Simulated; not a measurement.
From the elastic tensor of Al₃Cu₂ to moduli and sound speeds

Level of theory: DFT PBEsol, scalar-relativistic, plane waves, PAW. Settings: 420 eV plane-wave cutoff, Γ-centred 12×12×8 mesh, Fermi-Dirac smearing of 0.15 eV. No spin polarisation.

Symmetry: P-3m1, No. 164, trigonal system. Conventional cell: a = 4.101 Å, b = 4.101 Å, c = 4.986 Å, α = 90.00°, β = 90.00°, γ = 120.00°. Al (site symmetry -3m) is surrounded by 6 Cu at 2.49 Å. Al (site symmetry 3m) has 5 Cu at 2.45 to 2.56 Å and 3 Al at 2.79 Å as nearest neighbours. Around Cu (site symmetry 3m) lie 8 Al at 2.45 to 2.56 Å.

In a metal, frequencies and elastic constants depend on the k mesh and the smearing, soft modes and shear constants most.

Relaxed-ion constants (GPa, on the Cartesian axes of the calculation):
```
189.4  89.8  53.7  22.3   0.0   0.0
 89.8 189.4  53.7 -22.3   0.0   0.0
 53.8  53.8 229.6   0.0   0.0   0.0
 22.3 -22.3   0.0  47.0   0.0   0.0
  0.0   0.0   0.0   0.0  47.0  22.3
  0.0   0.0   0.0   0.0  22.3  49.8
```

Density 4.757 g/cm³; 5 atoms in 72.62 Å³.

The values that follow are for a polycrystal of randomly turned grains, by Hill's mean where one number stands. In a crystal this anisotropic the Voigt and Reuss bounds lie far apart, so Hill's mean and the sound speeds and Debye temperature from it are rough.

```json
{
  "Bulk modulus, Voigt / Reuss / Hill": "111.5 / 111.4 / 111.4 GPa",
  "Shear modulus, Voigt / Reuss / Hill": "56.2 / 42.9 / 49.5 GPa",
  "Young's modulus": "129 GPa",
  "Poisson ratio": "0.306",
  "Pugh ratio B/G": "2.25 (over 1.75, the rule of thumb for ductile)",
  "Universal anisotropy index": "1.54",
  "Longitudinal and transverse sound speeds": "6108 and 3227 m/s",
  "Debye temperature from the mean sound speed": "440 K"
}
```

Whether Al3Cu2 exists in this form wasn't checked.

The anisotropy lies almost wholly in shear: the bounds on the bulk modulus coincide, while those on the shear modulus are far apart. The diagonal shear constants are nearly equal, so the spread comes mainly from C14, which at 22.3 GPa mixes basal and prismatic shear into one stiff and one soft combination.

The structure explains this. Cell and site symmetries match the Al₃Ni₂ type, a CsCl derivative with ordered vacancies on the transition-metal sublattice and c along the parent's cubic body diagonal. Seen from that axis, the contrast between the two cubic shear constants appears as C14, so the soft combination is probably inherited from the easy tetragonal shear of bcc-like lattices. The same origin accounts for C33 exceeding C11 even though the vacancies are ordered in layers normal to c: the body diagonal is the direction of direct Al-Cu contacts.

The Pugh ratio doesn't establish ductility, since Al-Cu intermetallics are typically brittle at room temperature, where dislocation mobility and available slip systems matter more than elastic moduli.

A run of the PBEsol elastic-constant calculation behind this (5 atoms in its input) took 15 min (wall time) on one thread of Arm Neoverse V2, with a peak memory of 0.83 GiB. Launch command: `dft run input.yaml --threads 1 --pin off --max-ram 3072MiB --backend cpu --events-out ev --progress --plain --runs-dir out`. The host was shared with other jobs. The program was a development build.
